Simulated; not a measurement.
(100) slab cut from the bulk of Li$_{3}$Pb, 15 Å of vacuum:

```xyz
12
Lattice="4.7388 0.0000 0.0000 0.0000 4.7388 0.0000 0.0000 0.0000 23.3771" Properties=species:S:1:pos:R:3 pbc="T T T"
Li    2.3694    0.0000    7.5000
Li    0.0000    2.3694    7.5000
Li    0.0000    0.0000    9.1754
Pb    2.3694    2.3694    9.1754
Li    0.0000    2.3694   10.8508
Li    2.3694    0.0000   10.8508
Li    2.3694    2.3694   12.5262
Pb    0.0000    0.0000   12.5262
Li    2.3694    0.0000   14.2017
Li    0.0000    2.3694   14.2017
Li    0.0000    0.0000   15.8771
Pb    2.3694    2.3694   15.8771
```

Theory: DFT PBE, scalar-relativistic, plane waves, PAW. Plane waves to 420 eV, a k mesh through Γ of 7×7×1 on the computed 12-atom cell and Gaussian smearing (0.10 eV); no spin polarisation. The cell repeats along c with a dipole correction in the vacuum.

This base run converges in 8 iterations with a largest force of 0.468 eV/Å and a work function of 4.03 eV on the top face.

Settings are then changed, some of them on purpose to poor values; changes count from the base run, and γ keeps the base's bulk energy.

Q: What happens with cutoff 700 eV?

A: It converges in 8 iterations; ΔE at zero smearing (meV/atom) -0.3, Δφ top (eV) 0.00, largest force (eV/Å) 0.468.

Q: What happens with k mesh 1×7×1?

A: It converges in 11 iterations; ΔE at zero smearing (meV/atom) +359.5, Δγ (J/m²) +1.539, Δφ top (eV) +0.12, largest force (eV/Å) 0.374.

Q: What happens with cutoff 360 eV?

A: It converges in 8 iterations; ΔE at zero smearing (meV/atom) +0.3, Δφ top (eV) 0.00, largest force (eV/Å) 0.468.

Q: What happens with at most 2 SCF iterations?

A: It doesn't converge (2 iterations).

Q: What happens with occupations cold 0.2 eV?

A: It converges in 8 iterations; ΔE at zero smearing (meV/atom) +0.3, Δγ (J/m²) +0.001, Δφ top (eV) -0.01, largest force (eV/Å) 0.483.

Settings at which electrons spill into the vacuum are left out.

Spin-orbit coupling is left out, which matters for the bands of heavy elements.

Run times: 7 timed runs behind this (inputs of 4 to 12 atoms; 1 unconverged or failed) lasted 5.2 to 24 s of wall time each (median 8.5 s), on 2 threads of Arm Neoverse V2. Of these: PBE cell relaxation (4 atoms), 6.7 s; PBE single point (5 runs, 12 atoms), 5.2 to 24 s each. Launch command: `dft run input.yaml --threads 2 --pin off --max-ram 4096MiB --backend cpu --events-out ev --progress --plain --runs-dir out`. This isn't a like-for-like benchmark. The hosts were shared with other jobs. The program was a development build.
